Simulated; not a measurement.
input.yaml

```yaml
crystal:
  lattice:
    - [1.4520254838, 0.8383273039, 4.80999322]
    - [-1.4520254838, 0.8383273039, 4.80999322]
    - [0.0, -1.6766546079, 4.80999322]
  atoms:
    - { symbol: Li, position: [0.0, 0.0, 0.0] }
    - { symbol: Ga, position: [0.5, 0.5, 0.5] }
    - { symbol: O, position: [0.2417, 0.2417, 0.2417] }
    - { symbol: O, position: [0.7583, 0.7583, 0.7583] }
basis:
  ecutwfc: 420
kpoints:
  mp_grid: { grid: [9, 9, 9] }
hamiltonian:
  xc: pbe
scf:
  occupations: { method: gaussian, width: 0.02 }
output:
  forces: true
  stress: true
  eigenvalues: true
```

It can be run as
```bash
dft run input.yaml --threads 1 --pin off --backend cpu --events-out ev --progress --plain --runs-dir out  # memory cap (--max-ram) not shown
```

All numbers below come from an electronic-structure code, DFT PBE, scalar-relativistic, plane waves, PAW.

Part of what the program printed, abridged (final results; tables in files aren't shown):

```
SCF 1 converged in 6 iterations: F = -5125.394929 eV  dr2 = 4.82e-10
SCF converged after 6 iterations
Free energy (F): -5125.394929 eV
Harris-Foulkes:  -5125.394929 eV  (|F-HF|=3.04e-10)
Internal energy: -5125.394929 eV  (E = F + TS)
E sigma→0 (E₀):  -5125.394929 eV
Fermi energy:    9.609876 eV
--- Per-component energies (eV) ---
  E_band       = -91.641709
  E_kinetic    = 493.077762
  E_local      = -2715.777251  (includes V_loc(G=0)·N_el)
  E_nonlocal   = 496.748102
  E_hartree    = 1204.276687
  E_xc         = -227.898138
  E_vxc        = -261.400508  (∫ρ·V_xc dr)
  E_paw        = -2336.467817  (= ΣΔE_a)
  E_vpaw       = -512.848626  (= ΣTr[D̂ρ^β])
  E_aug_tail   = 0.004716  (compensation charges beyond the density's cutoff)
  E_ewald      = -2039.358990
  E_smearing   =  0.000000  (= −TS)
--- Forces (eV/Å), atoms counted from 1 ---
  atom   1  Li     0.00000000     0.00000000     0.00000000
  atom   2  Ga     0.00000000     0.00000000     0.00000000
  atom   3  O      0.00000000     0.00000000     0.36041726
  atom   4  O      0.00000000     0.00000000    -0.36041726
--- Stress (GPa, compression-positive) ---
        8.106765       0.000000       0.000000
        0.000000       8.106765       0.000000
        0.000000       0.000000       6.329792
  P = ⅓ Tr σ = 7.5144 GPa (75.144 kbar)
--- Band table (eV; the first three rows and the last of 85) ---
  k-point 0: bands = ["-35.2581", "-10.8667", "-8.9589", "-4.9545", "-4.9545", "-4.8956", "-4.6525", "-4.6525", "2.7193", "7.1352", "7.1352", "7.2910", "7.3572", "7.3572", "11.7067", "14.6028", "20.4990", "21.2107"]
  k-point 1: bands = ["-35.2551", "-10.7173", "-8.9677", "-4.9213", "-4.8990", "-4.8625", "-4.6580", "-4.6318", "2.7782", "6.2748", "6.8215", "6.8717", "7.3256", "7.3837", "12.4004", "15.3164", "19.9972", "20.7795"]
  k-point 2: bands = ["-35.2474", "-10.3084", "-8.9928", "-4.8694", "-4.8520", "-4.7691", "-4.6544", "-4.4648", "2.8749", "4.7432", "5.7940", "6.3715", "7.2122", "7.3088", "13.6974", "16.6213", "18.8433", "20.2546"]
  k-point 84: bands = ["-35.2550", "-10.6015", "-9.1590", "-4.9205", "-4.9032", "-4.8410", "-4.6579", "-4.6369", "3.5629", "5.7246", "6.4243", "6.7613", "7.0923", "7.4909", "13.3777", "15.5509", "20.0591", "20.5991"]
```

The calculation finished and met its thresholds.

Cost: the PBE single point behind this (4 atoms in its input) took 3.1 s of wall time on one thread (processor not recorded). The program was a development build.
